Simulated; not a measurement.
## CrBr2: the effect of functional

Crystal: CrBr2.

```
CELL_PARAMETERS angstrom
3.66823 -1.79368 0.00000
3.66823 1.79368 0.00000
-0.71201 0.00000 6.33395
ATOMIC_POSITIONS crystal
Br 0.35423 0.35423 0.76677
Br 0.64577 0.64577 0.23323
Cr 0.00000 0.00000 0.00000
```

The cell is a database's computed one.

The cell isn't the ideal one: volume scaled by 0.94.

Alike in all runs:

```yaml
Program: an electronic-structure code
Task: single point
Potentials_or_basis: built-in PAW
k_mesh: 8 × 8 × 4
Occupations: fermi-dirac, width 0.05 eV
Spin: collinear spin, ferromagnetic start
Starting_moments: "[0.0, 0.0, 3.0] μB"
```

```tsv
functional	cutoff	gap on the mesh (eV)	pressure (GPa)	largest force (eV/Å)
LDA	420 eV (not typed: the program's choice for these potentials)	?	?	?
PBEsol	420 eV (not typed: the program's choice for these potentials)	0.40	-0.1	0.06
r2SCAN	500 eV (not typed: the program's choice for these potentials)	1.06	2.0	0.38
```

What does the run with functional LDA give?

gap on the mesh 0.26 eV; pressure -2.1 GPa; largest force 0.17 eV/Å.

Caveats: the PAW data sets come from PBE, with cores solved anew for the run's functional, which leaves a small shift of forces and pressure; this functional lacks dispersion, which binds the layers, so the pressure and a relaxed spacing across them are unreliable (some runs); the magnetic or orbital state may not be the lowest (some runs).

A k mesh can miss the band edges.

Runs at the PBE level aren't shown here.

Wall time of the runs with 3 atoms in the input: LDA single point, 12 s; PBEsol single point, 13 s; r2SCAN single point, 41 s. They ran on 2 threads of AMD EPYC 7R43 (Zen 3). Launch command: `dft run input.yaml --threads 2 --pin off --max-ram 5632MiB --backend cpu --events-out ev --progress --plain --runs-dir out`. Each time covers all that its run computed. The hosts were shared with other jobs. The program was a development build.
